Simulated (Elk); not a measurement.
## Where the states of VIr lie

Space group P4/mmm (No. 123). a = 2.747 Å, b = 2.747 Å, c = 3.633 Å, α = 90.00°, β = 90.00°, γ = 90.00°
```csv
atom,site,symmetry,x,y,z
V,1d,4/mmm,0.5000,0.5000,0.5000
Ir,1a,4/mmm,0.0000,0.0000,0.0000
```

The runs use the primitive cell with vectors (2.747, 0.000, 0.000), (0.000, 2.747, 0.000), (0.000, 0.000, 3.633) Å, to which the k mesh refers.

It takes space group P4/mmm (No. 123, tetragonal). The conventional cell has a = 2.747 Å, b = 2.747 Å, c = 3.633 Å, α = 90.00°, β = 90.00°, γ = 90.00°. V (site symmetry 4/mmm) has 8 Ir at 2.66 Å and 4 V at 2.75 Å as nearest neighbours. Ir (site symmetry 4/mmm) has 8 V at 2.66 Å and 4 Ir at 2.75 Å as nearest neighbours.

Structure from Materials Project entry mp-1281 (possibly hypothetical), not relaxed further.

Spin–orbit coupling is left out, though it moves levels of the heavy atoms by tenths of an eV or more.

The calculation used Elk 11.2.3 with local patches, DFT, PBE, all-electron APW+lo, Dirac cores, scalar-relativistic bands.

Sampling and basis: a Γ-centred 12×12×9 k mesh, Fermi–Dirac smearing of 0.0816 eV, R·Kmax = 8 on the mean sphere radius, lmax = 10, no spin polarisation; no run of a second program bears this one out, and levels, gaps and moments can depend on Elk's basis and start.

States per eV and cell, averaged over 0.6 eV, from -9.0 to 5.9 eV, with energies (bin centres) from the Fermi level; empty bins are left out. The partial columns, the largest 4 alone, are parts inside the muffin-tin spheres by angular momentum, or the part between the spheres (interstitial), summed over atoms of an element.

| E (eV) | total | Ir d | V d | interstitial | Ir p |
| --- | --- | --- | --- | --- | --- |
| -8.8 | 0.06 | 0.00 | 0.00 | 0.03 | 0.00 |
| -8.2 | 0.13 | 0.00 | 0.00 | 0.07 | 0.00 |
| -7.6 | 0.21 | 0.01 | 0.00 | 0.11 | 0.00 |
| -7.1 | 0.32 | 0.03 | 0.00 | 0.17 | 0.01 |
| -6.5 | 0.54 | 0.10 | 0.02 | 0.24 | 0.01 |
| -5.9 | 1.13 | 0.38 | 0.08 | 0.44 | 0.02 |
| -5.3 | 2.01 | 0.95 | 0.16 | 0.69 | 0.03 |
| -4.8 | 2.81 | 1.43 | 0.29 | 0.87 | 0.05 |
| -4.2 | 2.37 | 1.29 | 0.26 | 0.67 | 0.05 |
| -3.6 | 1.91 | 1.06 | 0.21 | 0.51 | 0.05 |
| -3.0 | 2.15 | 1.21 | 0.27 | 0.53 | 0.06 |
| -2.4 | 2.39 | 1.35 | 0.38 | 0.52 | 0.06 |
| -1.9 | 2.47 | 1.31 | 0.47 | 0.53 | 0.08 |
| -1.3 | 1.70 | 0.64 | 0.45 | 0.44 | 0.10 |
| -0.7 | 2.24 | 0.64 | 0.91 | 0.53 | 0.10 |
| -0.1 | 2.41 | 0.55 | 1.25 | 0.49 | 0.07 |
| 0.5 | 1.60 | 0.30 | 0.96 | 0.28 | 0.04 |
| 1.0 | 2.65 | 0.45 | 1.77 | 0.35 | 0.03 |
| 1.6 | 3.13 | 0.86 | 1.89 | 0.31 | 0.02 |
| 2.2 | 2.93 | 0.71 | 1.93 | 0.23 | 0.02 |
| 2.8 | 1.92 | 0.44 | 1.26 | 0.16 | 0.02 |
| 3.3 | 0.69 | 0.19 | 0.32 | 0.11 | 0.03 |
| 3.9 | 0.62 | 0.12 | 0.30 | 0.12 | 0.04 |
| 4.5 | 0.63 | 0.11 | 0.27 | 0.14 | 0.05 |
| 5.1 | 0.58 | 0.11 | 0.21 | 0.15 | 0.05 |
| 5.7 | 0.52 | 0.09 | 0.16 | 0.15 | 0.05 |

(1) Which of the resolved shells contributes most within 0.3 eV of the Fermi level?

(2) Where is the centre of the filled Ir d states between -15 eV and the top of the filled states?

Results:

(1) V d, with 54 % of all states there; Ir d follows with 21 %.

(2) -3.23 eV from the Fermi level.

The Elk run behind this (2 atoms in its input) took 1.9 min on one thread (processor not recorded).
